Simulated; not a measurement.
Crystal: CrBr2.

```
CELL_PARAMETERS angstrom
3.74467 -1.83106 0.00000
3.74467 1.83106 0.00000
-0.72685 0.00000 6.46595
ATOMIC_POSITIONS crystal
Br 0.35423 0.35423 0.76677
Br 0.64577 0.64577 0.23323
Cr 0.00000 0.00000 0.00000
```

The cell is a database's computed one.

Program: an electronic-structure code. Alike in all runs: task density of states; potentials or basis all-electron LAPW, scalar-relativistic; spin collinear, ferromagnetic start; cell as given; k mesh 8 × 8 × 4; cutoff (eV) 250; smearing fermi-dirac 0.05 eV; basis error allowed 0.002 eV/atom.

**Question.** Order these runs on this cell by their band gap on the k mesh, lowest first.
A. level PBEsol+U; U Cr d U = 6 eV
B. level PBEsol+U; U Cr d U = 8 eV
C. level PBEsol
D. level PBEsol+U; U Cr d U = 4 eV
E. level PBEsol+U; U Cr d U = 2 eV

**Answer.** C (0.43 eV), E (1.19 eV), D (1.71 eV), A (2.10 eV), B (2.46 eV).

Caveats: the density of states is complete only up to the lowest level of the last band computed; the magnetic state may not be the lowest (some runs); U is the effective U less J, on atomic orbitals that reach past the spheres (some runs).

A k mesh can miss the band edges.

Time and hardware: 5 timed runs behind this (inputs of 3 atoms) needed 39 s to 2.8 min of wall time each (median 80 s), on 4 threads of Arm Neoverse V1. Launch command: `dft run input.yaml --threads 4 --pin off --max-ram 12288MiB --backend cpu --events-out ev --progress --plain --runs-dir out`. The hosts were shared, and the program was a development build.
